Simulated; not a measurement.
TaRu: convergence with k mesh

Input of the first run (k mesh 3 × 3 × 2); the others differ in this setting and in those tied to it:

File input.yaml:

```yaml
crystal:
  lattice:
    - [1.654122, -2.341613, 0.0]
    - [1.654122, 2.341613, 0.0]
    - [0.0, 0.0, 4.162423]
  atoms:
    - { symbol: Ta, position: [0.508285, 0.509398, 0.495954] }
    - { symbol: Ru, position: [0.010428, -0.022121, -0.013838] }
hamiltonian:
  xc: lda
  pseudopotentials: { kind: paw }
kpoints:
  mp_grid: { grid: [3, 3, 2] }
scf:
  occupations: { method: gaussian, width: 0.1 }
output:
  forces: true
  stress: true
  eigenvalues: true
```

Potentials or basis: built-in PAW.

Command:

```bash
$ dft run input.yaml --threads 2 --pin off --max-ram 5632MiB --backend cpu --events-out ev --progress --plain --runs-dir out
```

The cell isn't the ideal one: atoms moved at random, drawn with an rms of 0.05 Å.

The cell comes from a database or a generator and needn't be the stable form of this composition.

Hardware: 2 threads of Arm Neoverse V1 (shared host).

| k mesh | energy less the tightest run, at zero smearing (meV/atom) | pressure (GPa) | largest force (eV/Å) | SCF cycles | CPU time (s) | peak memory (GiB) |
| --- | --- | --- | --- | --- | --- | --- |
| 3 × 3 × 2 | 14.75 | -12.32 | 0.377 | 6 | 1 | 0.27 |
| 4 × 4 × 3 | 5.75 | -13.80 | 0.478 | 7 | 1.8 | 0.28 |
| 5 × 5 × 3 | -18.46 | -13.83 | 0.489 | 7 | 2.4 | 0.29 |
| 6 × 6 × 4 | 2.15 | -13.20 | 0.462 | 8 | 4.4 | 0.33 |
| 7 × 7 × 5 | 11.47 | -13.29 | 0.466 | 8 | 7 | 0.36 |
| 9 × 9 × 6 | -8.61 | -13.71 | 0.474 | 8 | 14 | 0.42 |
| 11 × 11 × 7 | 2.37 | -13.57 | 0.473 | 7 | 23 | 0.52 |
| 13 × 13 × 9 | -1.30 | -13.58 | 0.473 | 8 | 43 | 0.7 |
| 16 × 16 × 11 | 0.00 | -13.56 | 0.476 | 8 | 73 | 1.1 |

Against the tightest run, the pressure stays within 0.1 GPa from 11 × 11 × 7 on; the largest force stays within 0.005 eV/Å from 9 × 9 × 6 on. Not settled before the last step: the energy (to 1 meV/atom). Meshes of other sizes hit other points, so gaps and Fermi surfaces needn't settle smoothly. The tightest run that finished is the yardstick and may itself not be fully converged.

Caveat, for the tightest run too: the PAW data sets come from PBE, with cores solved anew for the run's functional, which leaves a small shift of forces and pressure. The run has no spin-orbit coupling, so splittings on Ta are missing.
